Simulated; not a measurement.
**Relaxation: Ba3Cr2O8**

Run with:

```bash
dft run input.yaml --threads 2 --pin off --max-ram 4096MiB --backend cpu --events-out ev --progress --plain --runs-dir out
```

input.yaml:

```yaml
crystal:
  lattice:
    - [2.87844576, 1.66186868, 7.12919565]
    - [-2.87844576, 1.66186868, 7.12919565]
    - [0.0, -3.32374737, 7.12919565]
  atoms:
    - { symbol: Ba, position: [0.0, 0.0, 0.0] }
    - { symbol: Ba, position: [0.2053, 0.2053, 0.2053] }
    - { symbol: Ba, position: [0.7947, 0.7947, 0.7947] }
    - { symbol: Cr, position: [0.408, 0.408, 0.408] }
    - { symbol: Cr, position: [0.592, 0.592, 0.592] }
    - { symbol: O, position: [0.327, 0.327, 0.327] }
    - { symbol: O, position: [0.673, 0.673, 0.673] }
    - { symbol: O, position: [0.738, 0.218, 0.738] }
    - { symbol: O, position: [0.738, 0.738, 0.218] }
    - { symbol: O, position: [0.218, 0.738, 0.738] }
    - { symbol: O, position: [0.262, 0.782, 0.262] }
    - { symbol: O, position: [0.782, 0.262, 0.262] }
    - { symbol: O, position: [0.262, 0.262, 0.782] }
kpoints:
  mp_grid: { grid: [4, 4, 4], shift: [0, 0, 0] }
magnetization:
  spin_polarized: true
scf:
  occupations: { method: gaussian, width: 0.0299 }
  lower_state_search: "off"
hamiltonian:
  pseudopotentials: { kind: paw }
  xc: pbe
basis:
  ecutwfc: 420
  fft_grid_basis: typed
relax:
  max_steps: 60
  cell: { p_target: 20.0 }
  f_tol: 0.03
output:
  forces: true
  stress: true
  eigenvalues: true
  bader: false
  populations: true
  elf: true
  write_potential: true
  volumetric_format: npy
  dos:
    e_range: [-12, 8]
    de: 0.05
    projected: { site_lists: { Ba: [Ba], Cr: [Cr], O: [O] } }
  write_density: true
checkpoint:
  read: saved_state
```

Origin of the cell: a database entry, scaled a little.

The saved state is a converged single point of the same cell, with its larger moments on Cr4 up, Cr5 up.

Steps («new basis» is an SCF on plane waves selected anew at the same cell):

```
step  ΔH (meV/atom)  max force component (eV/Å)  P (GPa)  volume (Å³)  SCF iterations   step was
   1            0.0                       3.121    -5.49       204.62               9   accepted
   2         -224.4                       2.107    13.62       177.19              13   accepted
   3         -257.6                       0.231    22.57       172.72               9   accepted
   4         -260.7                       0.121    20.45       173.87              10   accepted
   5         -261.2                       0.086    19.70       174.33               8   accepted
   6         -261.3                       0.116    19.86       174.13               7   accepted
   7         -261.4                       0.004    20.02       173.98               6   accepted
   8         -258.2                       0.006    19.56       173.98              10  new basis
   9         -258.4                       0.026    20.11       173.31               7   accepted
  10         -258.3                       0.000    20.00       173.49               7   accepted
  11         -258.2                       0.001    19.99       173.49               6  new basis
```

The starting structure.

Space group R-3m (No. 166); the run's cell has a = 7.866 Å, b = 7.866 Å, c = 7.866 Å, α = 42.93°, β = 42.93°, γ = 42.93°. Shortest distances: Cr–O 1.73 Å, Ba–O 2.60 Å, O–O 2.76 Å, Ba–Cr 3.51 Å.

The relaxed structure.

Space group R-3m (No. 166); the run's cell has a = 7.590 Å, b = 7.590 Å, c = 7.590 Å, α = 41.50°, β = 41.50°, γ = 41.50°. Shortest distances: Cr–O 1.68 Å, Ba–O 2.49 Å, O–O 2.67 Å, Ba–Cr 3.31 Å, Ba–Ba 3.49 Å.

```xyz
13
Lattice="2.6891 1.5526 6.9254 -2.6891 1.5526 6.9254 0.0000 -3.1051 6.9254" Properties=species:S:1:pos:R:3 pbc="T T T"
Ba    0.0000    0.0000    0.0000
Ba    0.0000    0.0000    4.2632
Ba    0.0000    0.0000   16.5132
Cr    0.0000    0.0000    8.4312
Cr    0.0000    0.0000   12.3451
O     0.0000    0.0000    6.7536
O     0.0000    0.0000   14.0227
O     1.3526   -0.7809   11.7243
O     0.0000    1.5618   11.7243
O    -1.3526   -0.7809   11.7243
O    -1.3526    0.7809    9.0521
O     1.3526    0.7809    9.0521
O     0.0000   -1.5618    9.0521
```

| Item | Value |
| --- | --- |
| Enthalpy lowered by | 258.2 meV/atom |
| Volume change | -15.22 % |
| Final pressure | 19.99 GPa |
| Relaxation steps listed | 11 |
| Gap on the mesh | none (metal) |
| Site moments at the end (small spheres, which read low) | Cr4 +0.7, Cr5 +0.7 μB |
| Total moment | 2.00 μB |

Caveats: the database entry stands far from equilibrium and may be faulty; the k mesh is coarse if the cell is a metal; the relaxation held the start's symmetry, so the end may be a saddle point.

Time: 2.5 min on 2 threads of Arm Neoverse V2 (shared host), peak memory 0.78 GiB, from a saved density.
